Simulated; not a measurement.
# KBiS2: what changed settings do

Aim: change settings of a sound input for KBiS2 at random, sound and unsound, see how each run ends, and step back from each failure until it runs.

Method: DFT PBE, scalar-relativistic, plane waves, PAW for the reference; the trials change it, as their inputs show.

1 further run of the same task is left out (it didn't finish).

## Step 1: Starting point

It takes space group R-3m (No. 166, trigonal). Conventional cell: a = 4.129 Å, b = 4.129 Å, c = 22.090 Å, α = 90.00°, β = 90.00°, γ = 120.00°. Around K (site symmetry -3m) lie 6 S at 3.18 Å. Around Bi (site symmetry -3m) lie 6 S at 2.85 Å. S (site symmetry 3m) has 3 Bi at 2.85 Å and 3 K at 3.18 Å as nearest neighbours.

As a file:

```
K Bi S
1.0
     2.06440    1.19188    7.36347
    -2.06440    1.19188    7.36347
     0.00000   -2.38376    7.36347
K Bi S
1 1 2
Direct
  0.50000 0.50000 0.50000
  0.00000 0.00000 0.00000
  0.73773 0.73773 0.73773
  0.26227 0.26227 0.26227
```

The structure comes from the Crystallography Open Database; it is used as listed.

## Step 2: The reference input

input.yaml

```yaml
crystal:
  lattice:
    - [2.0643987687, 1.1918811848, 7.36347]
    - [-2.0643987687, 1.1918811848, 7.36347]
    - [0.0, -2.3837623696, 7.36347]
  atoms:
    - { symbol: K, position: [0.5, 0.5, 0.5] }
    - { symbol: Bi, position: [0.0, 0.0, 0.0] }
    - { symbol: S, position: [0.73773, 0.73773, 0.73773] }
    - { symbol: S, position: [0.26227, 0.26227, 0.26227] }
basis:
  ecutwfc: 420
kpoints:
  mp_grid: { grid: [6, 6, 6] }
hamiltonian:
  xc: pbe
scf:
  occupations: { method: gaussian, width: 0.1 }
output:
  forces: true
  stress: true
  eigenvalues: true
```

Its results, from an earlier run: -3935.4230 eV/atom at zero smearing, pressure 1.12 GPa, largest force 0.050 eV/Å, gap on the mesh 1.48 eV, in 6 SCF cycles and 9.3 s.

The inputs are trials, many of them unsound on purpose. Their numbers show the effect of the settings and aren't properties of the material. Energies are extrapolated to zero smearing. Many trials also carry a cap on SCF cycles, which stays when other changes are undone.

## Step 3: Trial 1

input.yaml, as its differences from that of step 2:

```diff
@@ -16,4 +16,7 @@
   xc: pbe
+  dispersion: d4
 scf:
   occupations: { method: gaussian, width: 0.1 }
+  max_iter: 80
+  convergence: { dr2_threshold: "1e-10 eV" }
 output:
```

Launch:

```sh
$ dft run input.yaml --threads 1 --pin off --max-ram 1331MiB --backend cpu --events-out ev --progress --plain --runs-dir out
```

Output, shortened:

```text
[...]
SCF converged after 8 iterations
Free energy (F): -15742.797980 eV
[...]
E sigma→0 (E₀):  -15742.797980 eV
Fermi energy:    6.529628 eV
[...]
--- Forces (eV/Å), atoms counted from 1 ---
  atom   1  K      0.00000000    -0.00000000     0.00000000
  atom   2  Bi     0.00000000     0.00000000     0.00000000
  atom   3  S      0.00000000     0.00000000     0.01992593
  atom   4  S      0.00000000     0.00000000    -0.01992593
[...]
--- Stress (GPa, compression-positive) ---
       -0.550273       0.000000       0.000000
        0.000000      -0.550273       0.000000
        0.000000       0.000000      -0.178239
  P = ⅓ Tr σ = -0.4263 GPa (-4.263 kbar)
--- Band table (eV; the first three rows and the last of 32) ---
  k-point 0: bands = ["-23.2108", "-16.4823", "-16.4672", "-16.4672", "-16.4602", "-16.4602", "-7.2232", "-6.9351", "-6.6646", "-6.6646", "-5.1179", "-1.9724", "4.6288", "4.6288", "4.7630", "4.9160", "5.0502", "5.0502", "7.4111", "8.8772", "8.8772", "10.8290"]
[...]
```

It took 10 s on 1 thread of an x86-64 CPU, shared host; peak memory 0.41 GiB.

The run converges in 8 SCF iterations on 32 irreducible k-points: pressure -0.43 GPa, largest force 0.020 eV/Å, gap between the k-points 1.48 eV.

## Step 4: Trial 2

input.yaml, as its differences from that of step 2:

```diff
@@ -16,2 +16,3 @@
   xc: pbe
+  dispersion: d3bjatm
 scf:
```

Launch:

```sh
$ dft run input.yaml --threads 1 --pin off --max-ram 1331MiB --backend cpu --events-out ev --progress --plain --runs-dir out
```

Output, shortened:

```text
[...]
SCF converged after 6 iterations
Free energy (F): -15742.896691 eV
[...]
E sigma→0 (E₀):  -15742.896691 eV
Fermi energy:    6.529656 eV
[...]
--- Forces (eV/Å), atoms counted from 1 ---
  atom   1  K      0.00000000    -0.00000000    -0.00000000
  atom   2  Bi     0.00000000    -0.00000000    -0.00000000
  atom   3  S      0.00000000    -0.00000000     0.02469496
  atom   4  S      0.00000000     0.00000000    -0.02469496
[...]
--- Stress (GPa, compression-positive) ---
       -0.648869       0.000000       0.000000
        0.000000      -0.648869       0.000000
        0.000000       0.000000      -0.411521
  P = ⅓ Tr σ = -0.5698 GPa (-5.698 kbar)
--- Band table (eV; the first three rows and the last of 32) ---
  k-point 0: bands = ["-23.2109", "-16.4820", "-16.4669", "-16.4669", "-16.4599", "-16.4599", "-7.2232", "-6.9351", "-6.6648", "-6.6648", "-5.1180", "-1.9723", "4.6288", "4.6288", "4.7630", "4.9160", "5.0502", "5.0502", "7.4112", "8.8773", "8.8773", "10.8291"]
[...]
```

It took 8.2 s on 1 thread of an x86-64 CPU, shared host; peak memory 0.41 GiB.

The run converges in 6 SCF iterations on 32 irreducible k-points: pressure -0.57 GPa, largest force 0.025 eV/Å, gap between the k-points 1.48 eV.

## Step 5: Trial 3

input.yaml, as its differences from that of step 2:

```diff
@@ -10,2 +10,3 @@
     - { symbol: S, position: [0.26227, 0.26227, 0.26227] }
+total_charge: 36
 basis:
@@ -18,2 +19,3 @@
   occupations: { method: gaussian, width: 0.1 }
+  max_iter: 78
 output:
```

Launch:

```sh
$ dft run input.yaml --threads 1 --pin off --max-ram 1331MiB --backend cpu --events-out ev --progress --plain --runs-dir out
```

Output:

```text
Error: inconsistent input (total_charge): 36 leaves 0.000 electrons of the 36 valence electrons — a charged cell must keep at least one electron
```

Run time: 0.42 s. Hardware: 1 thread, shared host; peak memory 0.08 GiB.

The program refuses the input.

With the charge set back no drawn change is left, and the reference run shows that this converges.

## Step 6: Trial 4

input.yaml, as its differences from that of step 2:

```diff
@@ -11,3 +11,3 @@
 basis:
-  ecutwfc: 420
+  ecutwfc: 30
 kpoints:
@@ -15,5 +15,6 @@
 hamiltonian:
-  xc: pbe
+  xc: mbj
 scf:
   occupations: { method: gaussian, width: 0.1 }
+  max_iter: 73
 output:
@@ -22 +23,2 @@
   eigenvalues: true
+  optics: { e_range: [0, 10], sigma: 0.2 }
```

Launch:

```sh
$ dft run input.yaml --threads 1 --pin off --max-ram 1331MiB --backend cpu --events-out ev --progress --plain --runs-dir out
```

Output:

```text
Error: YAML parse error: error: line 16 column 7: hamiltonian.xc: unknown variant `mbj`, expected one of `lda`, `lda-pw`, `pw92`, `pbe`, `pbesol`, `rpbe`, `revpbe`, `blyp`, `pbe0`, `revpbe0`, `b3lyp`, `b3lyp5`, `hse06`, `wpbeh`, `hiss`, `lc_wpbe`, `cam_b3lyp`, `hf`, `r2scan`, `r2scanh`, `r2scan0`, `r2scan50`
  --> <input>:16:7
   |
14 |   mp_grid: { grid: [6, 6, 6] }
15 | hamiltonian:
16 |   xc: mbj
   |       ^ hamiltonian.xc: unknown variant `mbj`, expected one of `lda`, `lda-pw`, `pw92`, `pbe`, `pbesol`, `rpbe`, `revpbe`, `blyp`, `pbe0`, `revpbe0`, `b3lyp`, `b3lyp5`, `hse06`, `wpbeh`, `hiss`, `lc_wpbe`, `cam_b3lyp`, `hf`, `r2scan`, `r2scanh`, `r2scan0`, `r2scan50`
17 | scf:
18 |   occupations: { method: gaussian, width: 0.1 }
   |
```

Run time: 0.06 s. Hardware: 1 thread, shared host; peak memory 0.05 GiB.

The program refuses the input.

## Step 7: Trial 4, with the functional set back

input.yaml, as its differences from that of step 6:

```diff
@@ -15,3 +15,3 @@
 hamiltonian:
-  xc: mbj
+  xc: pbe
 scf:
```

Launch:

```sh
$ dft run input.yaml --threads 1 --pin off --max-ram 1331MiB --backend cpu --events-out ev --progress --plain --runs-dir out
```

Output:

```text
Warning: basis.ecutwfc = 30 eV is below the records' recommended 420 eV, and the density's cutoff is lower with it unless basis.ecutrho_ratio is high enough to keep the records' density cutoff: compare with a run at a higher cutoff
Warning: RAYON_NUM_THREADS=1 ignored (pool sized by the plan → 1); use --threads N
basis.fft_grid_basis auto: the FFT boxes are laid along the combinations [[1, 0, -1], [0, 1, -1], [0, 0, 1]] of the cell's own vectors, 4.129, 4.129 and 7.740 Å long. The dense box has 12×12×15 points. Along the cell's own vectors, as sized, it would have 15×15×15, 1.56 times as many. Of the 12 symmetry operations that the crystal satisfies within crystal.symmetry.tolerance (time reversal apart; of a slab, those that keep its plane) the dense box along the cell's own vectors carries 12, and the one as laid loses 8 of those. basis.fft_grid_basis: typed keeps the cell's own vectors: state it where this run's energies or levels are differenced outside the engine with another run's, or held beside a run that keeps those vectors.
Engine: dft, x86_64-unknown-linux-gnu
Pseudopotentials: kind: paw
Pseudopotential: K, paw, valence charge 9, recommended cutoff 420 eV (normal), K.paw
Pseudopotential: Bi, paw, valence charge 15, recommended cutoff 420 eV (normal), Bi.paw
Pseudopotential: S, paw, valence charge 6, recommended cutoff 420 eV (normal), S.paw
Functional definition: PBE
  parameter kappa = 0.804
  parameter beta = 0.06672455060314922
  exchange = pbe_x(kappa = kappa, mu = beta*pi^2/3)
  correlation = pbe_c(beta = beta)
Crystal: 4 atoms, lattice volume = 108.708 Å³
Basis set: ecut = 30 eV, 37 PW (Γ), FFT grids on a1−a3, a2−a3, a3, exchange–correlation on 24×24×30 points (8 copies of the dense FFT grid, shifted against one another)
Bands: 22, of which v1, the nominal top of the filled ones, is band 18 counted from 1 (17 counted from 0)
Symmetry: 12 space group operations
Space group: R-3m (ITA 166), of the structure as read, at distance tolerance 4.8e-5 Å
k-points: 32 of 216
Non-local potential: K, projectors of the file, l = 0: 3, l = 1: 2, l = 2: 2
Non-local potential: Bi, projectors of the file, l = 0: 2, l = 1: 2, l = 2: 2, l = 3: 2
Non-local potential: S, projectors of the file, l = 0: 2, l = 1: 2, l = 2: 2
PAW form: soft (Blöchl's): semilocal exchange-correlation on the pseudo side does not see the compensation charge
PAW one-centre angular grid: K, 110 points (default); XC on 64 Gauss nodes
PAW one-centre angular grid: Bi, 590 points (default); XC on 64 Gauss nodes
PAW one-centre angular grid: S, 110 points (default); XC on 64 Gauss nodes
Initial density: superposition of atomic densities (neutral atoms: chi_scale 0, normalization atom), corrected by the library's trained network
Initial wavefunctions: pseudopotential atomic-orbital guess
Functional: x = pbe(κ = 0.804, μ = 0.2195149727645171), c = pbe(β = 0.06672455060314922)
SCF iter   1: F=—  HF=-15257.872075 eV  |F-HF|=—  |Δ(HF+E_count)|=         —  Δρ=6.66e-1  dr2=7.49e2  ethr=1.77e-3  ⟨swp⟩=1.0  Hψ=1286  notcnv=0
preconditioner: auto → LDOS  [metal: Δε(μ)=0.061 eV  Ē_g=9.995 eV  σ=0.100 eV  W_gap=0.33  n_scr=28 (ndim 8)  ℏωp=21.4 eV  f_vac=0.104  D(μ)=3.52/eV (n_scr^D=28)  β→1.0]
SCF iter   2: F=—  HF=-14857.586531 eV  |F-HF|=—  |Δ(HF+E_count)|=    4.00e2  Δρ=1.32e-1  dr2=8.37e1  ethr=1.77e-3  ⟨swp⟩=4.0  Hψ=3303  notcnv=0  defer=2
SCF iter   3: F=—  HF=-14826.671154 eV  |F-HF|=—  |Δ(HF+E_count)|=    3.09e1  Δρ=5.35e-2  dr2=1.87e1  ethr=1.77e-3  ⟨swp⟩=3.4  Hψ=1838  notcnv=0
SCF iter   4: F=—  HF=-14820.500019 eV  |F-HF|=—  |Δ(HF+E_count)|=    6.17e0  Δρ=1.01e-2  dr2=1.31e-1  ethr=1.77e-3  ⟨swp⟩=3.0  Hψ=1744  notcnv=0  defer=2
SCF iter   5: F=—  HF=-14820.465767 eV  |F-HF|=—  |Δ(HF+E_count)|=   3.43e-2  Δρ=1.18e-3  dr2=5.51e-3  ethr=3.64e-4  ⟨swp⟩=1.5  Hψ=984  notcnv=0
SCF iter   6: F=—  HF=-14820.464537 eV  |F-HF|=—  |Δ(HF+E_count)|=   1.23e-3  Δρ=1.62e-4  dr2=1.05e-4  ethr=1.53e-5  ⟨swp⟩=2.0  Hψ=852  notcnv=0
SCF iter   7: F=—  HF=-14820.464513 eV  |F-HF|=—  |Δ(HF+E_count)|=   2.37e-5  Δρ=1.69e-5  dr2=7.36e-7  ethr=2.93e-7  ⟨swp⟩=2.1  Hψ=959  notcnv=0
SCF iter   8: F=—  HF=-14820.082749 eV  |F-HF|=—  |Δ(HF+E_count)|=   3.82e-1  Δρ=2.30e-4  dr2=1.07e-4  ethr=2.04e-9  ⟨swp⟩=4.2  Hψ=1939  notcnv=0
SCF iter   9: F=—  HF=-14820.082751 eV  |F-HF|=—  |Δ(HF+E_count)|=   1.22e-6  Δρ=2.34e-4  dr2=1.11e-4  ethr=2.04e-9  ⟨swp⟩=1.0  Hψ=702  notcnv=0
SCF iter  10: F=—  HF=-14820.082721 eV  |F-HF|=—  |Δ(HF+E_count)|=   2.93e-5  Δρ=7.26e-5  dr2=1.04e-5  ethr=2.04e-9  ⟨swp⟩=3.0  Hψ=1408  notcnv=0
SCF iter  11: F=—  HF=-14820.082718 eV  |F-HF|=—  |Δ(HF+E_count)|=   2.88e-6  Δρ=4.22e-6  dr2=3.39e-8  ethr=2.04e-9  ⟨swp⟩=2.1  Hψ=1128  notcnv=0
SCF iter  12: F=—  HF=-14820.082718 eV  |F-HF|=—  |Δ(HF+E_count)|=   3.04e-9  Δρ=3.88e-6  dr2=3.08e-8  ethr=9.41e-11  ⟨swp⟩=1.5  Hψ=732  notcnv=0
SCF iter  13: F=—  HF=-14820.082718 eV  |F-HF|=—  |Δ(HF+E_count)|=  2.91e-11  Δρ=3.94e-6  dr2=3.20e-8  ethr=8.55e-11  ⟨swp⟩=1.0  Hψ=702  notcnv=0
SCF iter  14: F=—  HF=-14820.082718 eV  |F-HF|=—  |Δ(HF+E_count)|=   8.93e-9  Δρ=7.89e-7  dr2=1.34e-9  ethr=8.55e-11  ⟨swp⟩=1.9  Hψ=781  notcnv=0
SCF iter  15: F=—  HF=-14820.082718 eV  |F-HF|=—  |Δ(HF+E_count)|=  1.73e-10  Δρ=9.34e-7  dr2=1.78e-9  ethr=3.72e-12  ⟨swp⟩=1.1  Hψ=704  notcnv=0
SCF iter  16: F=-14820.082718 eV  HF=-14820.082718 eV  |F-HF|=1.82e-12  |Δ(HF+E_count)|=  5.02e-10  Δρ=1.05e-8  dr2=5.12e-13  ethr=1.00e-12  ⟨swp⟩=5.8  Hψ=3489  notcnv=0
the search or the solves at the SCF's close seem to have found levels that the self-consistency loop had missed (the run counts 2). By its estimate they hold under 1e-12 electrons; where the run keeps them, the occupations were computed again with them
SCF 1 converged in 16 iterations: F = -14820.082718 eV  dr2 = 5.12e-13
Optics k sum: 0 of 32 k-points
[...]
```

Run time: 35 s. Hardware: 1 thread of an x86-64 CPU, shared host.

It was stopped at the time limit.

The trial was not followed further.

## Step 8: Summary of the trials

| trial | keys drawn | first outcome | set back | last run, energy against the reference (per atom) | its CPU time |
| --- | --- | --- | --- | --- | --- |
| 1 | the dispersion correction, the SCF limits | converged | none | n/a | 9.2 s |
| 2 | the dispersion correction | converged | none | n/a | 7.8 s |
| 3 | the charge | refused | the charge | n/a | 0.25 s |
| 4 | the wavefunction cutoff, the task, the functional | refused | the functional | n/a | 29 s |

Of the 4 drawn inputs in this table 2 converged at once. Energies (at zero smearing) are compared only where functional, U, dispersion, potentials, charge, fields and number of atoms are the reference's. The inputs are trials, many of them unsound on purpose. Their numbers show the effect of the settings and aren't properties of the material.
